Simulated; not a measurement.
The cell is SrHfN2 (R-3m) from a database of computed structures; cell and atoms were relaxed with r2SCAN. It is trigonal, R-3m (No. 166); conventional cell a = 3.341 Å, c = 17.711 Å, 14.27 Å³ an atom. Around Sr lie 6 N at 2.63 Å; around Hf lie 6 N at 2.26 Å; around N lie 3 Hf at 2.26 Å and 3 Sr at 2.63 Å.

```yaml
crystal:
  lattice:
    - [1.67060, 0.96452, 5.90375]
    - [-1.67060, 0.96452, 5.90375]
    - [0.00000, -1.92904, 5.90375]
  atoms:
    - { symbol: Sr, position: [0.00000, 0.00000, 0.00000] }
    - { symbol: Hf, position: [0.50000, 0.50000, 0.50000] }
    - { symbol: N, position: [0.23280, 0.23280, 0.23280] }
    - { symbol: N, position: [0.76720, 0.76720, 0.76720] }
```

The questions ask for values computed with a plane-wave code on this geometry. No magnetic order and no zero-point or thermal motion.

Given (8×8×8 mesh): The r2SCAN gap is indirect, 0.63 eV (Γ to F), below the direct gap of 1.23 eV at F.

(1) How does the gap change from r2SCAN to LDA (8×8×8)?

(2) What does PBE+SOC give for the gap (8×8×8 mesh)?

(3) How does the gap change from r2SCAN to HSE06 (6×6×6)?

(4) What does PBE0 give for the gap (6×6×6 mesh)?

(5) What does G0W0@PBE with 170 empty bands, a screening cutoff of 120 eV and a 6×6×6 mesh give?

(6) Roughly how does the cost of the PBE0 run (6×6×6) compare with r2SCAN's (8×8×8)?

(7) How strongly does the crystal screen a field with clamped ions (PBE)?

(8) Relaxed again with PBEsol, is the cell stable at the zone centre, and where do its optical modes lie?

(9) How do the levels compare, in gap and in cost?

## Answers

(1) With LDA the valence top lies at Γ and the conduction bottom at F, 0.17 eV higher; the smallest vertical gap, at F, is 0.75 eV. The gap differs by -0.46 eV from r2SCAN's.

(2) With PBE+SOC the valence top lies at Γ and the conduction bottom at F, 0.24 eV higher; the smallest vertical gap, at F, is 0.81 eV. Spin-orbit coupling itself accounts for -0.04 eV. The gap differs by -0.39 eV from r2SCAN's.

(3) With HSE06 the valence top lies at Γ and the conduction bottom at F, 1.19 eV higher; the smallest vertical gap, at F, is 1.85 eV. The gap differs by +0.56 eV from r2SCAN's.

(4) PBE0 gives an indirect gap of 1.85 eV, from Γ to F; the least direct gap is 2.52 eV at F. The gap differs by +1.22 eV from r2SCAN's.

(5) 0.68 eV (PBE's gap over the path plus the quasiparticle shift read on the mesh). The quasiparticle gap on this mesh is 0.67 eV (Γ to F), against 0.28 eV from PBE: +0.39 eV. Renormalisation factors Z lie between 0.70 and 0.79. G0W0 here is at a finite number of bands, screening cutoff and k mesh, not at the basis limit.

(6) About 16 times as much (5 core-minutes against 18 core-seconds, on 2 threads of Arm Neoverse V2, with other jobs on the host).

(7) The electronic dielectric tensor ε∞ is 10.71 along x and y, 9.95 along z. Born charges, averaged over directions: Sr +3.16, Hf +5.48, N -4.32 e.

(8) All optical modes at Γ are real, from 93 to 601 cm⁻¹ without the longitudinal term; this says nothing of other wave vectors. The long-range field leaves the highest mode where it is. The program warns that the force constants, and all that is formed from them, aren't settled on this k mesh.

(9) Taking G0W0@PBE (170 empty bands, 120 eV, 6×6×6), 0.68 eV, as the yardstick (a computed one, not at the basis limit), r2SCAN comes nearest, -0.05 eV off; G0W0 itself took about 70 times r2SCAN's cost. The others: PBE -0.39, HSE06 +0.51, LDA -0.51, PBE0 +1.17 eV. The yardstick's own error is a tenth of an eV or more. r2SCAN covers 38 % of the step from PBE to HSE06, while HSE06 needs about 17 times r2SCAN's cost (on a coarser mesh). Spin-orbit coupling moves the least or the direct gap by up to 0.06 eV, so it is at the margin where a tenth of an eV counts. Among these functionals the gap stays indirect.

Only the levels marked +SOC include spin-orbit coupling.
